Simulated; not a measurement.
# WO3: Field gradients at the nuclei

The cell is a computed structure from the Materials Project (it need not be an observed phase), taken as it stands.

Space group Pbcm (No. 57); a = 3.8994, b = 7.6655, c = 7.4976 Å.

```
site  Wyckoff  site symmetry       x       y       z
   W       4d            ..m  0.9428  0.9741  0.7500
  O5       4d            ..m  0.9930  0.7587  0.2500
  O6       4d            ..m  0.5108  0.0105  0.2500
  O7       4a             -1  0.0000  0.0000  0.5000
```

One atom of each set is listed.

Method: Kohn–Sham DFT, PBE, plane waves and PAW, scalar-relativistic, 420 eV cutoff, Γ-centred 5×3×3 k-points, Fermi–Dirac smearing 0.02 eV.

Conventions: |V_zz| ≥ |V_yy| ≥ |V_xx|, η = (V_xx − V_yy)/V_zz, C_Q = eQV_zz/h.

17O: I = 5/2, Q = -25.58 mb. Nuclear quadrupole moments: year-2017 set (Pyykkö).

```json
{"site": "W", "atoms": "4", "first shell": "6 O at 1.77–2.13 Å", "V_xx, V_yy, V_zz (10²¹ V/m²)": "-1.35, -11.65, 13.00", "η": "0.79", "C_Q (MHz)": "–"}
{"site": "O5", "atoms": "4", "first shell": "2 W at 1.80–2.06 Å, angle 179°", "V_xx, V_yy, V_zz (10²¹ V/m²)": "-1.08, -2.45, 3.54", "η": "0.39", "C_Q (MHz)": "-2.19"}
{"site": "O6", "atoms": "4", "first shell": "2 W at 1.77–2.13 Å, angle 173°", "V_xx, V_yy, V_zz (10²¹ V/m²)": "-0.92, -1.58, 2.50", "η": "0.26", "C_Q (MHz)": "-1.54"}
{"site": "O7", "atoms": "4", "first shell": "2 W at 1.90 Å, angle 180°", "V_xx, V_yy, V_zz (10²¹ V/m²)": "-2.54, -2.90, 5.44", "η": "0.07", "C_Q (MHz)": "-3.37"}
```

At O5 V_zz points along the shorter of its two bonds, to W (within 11°). At O6 V_zz points along the line of its two bonds (within 6°).

W has no stable isotope with a ground-state quadrupole moment in the table, so no C_Q is given.

Without spin–orbit coupling the gradients at and beside W can be off by some per cent, at some sites by more.

A run of the calculation behind this (16 atoms in its input) took 20 s (wall time) on one thread of Arm Neoverse V1. Command: `dft run input.yaml --threads 1 --pin off --max-ram 2560MiB --backend cpu --events-out ev --progress --plain --runs-dir out`. The host was shared, and the program was a development build.
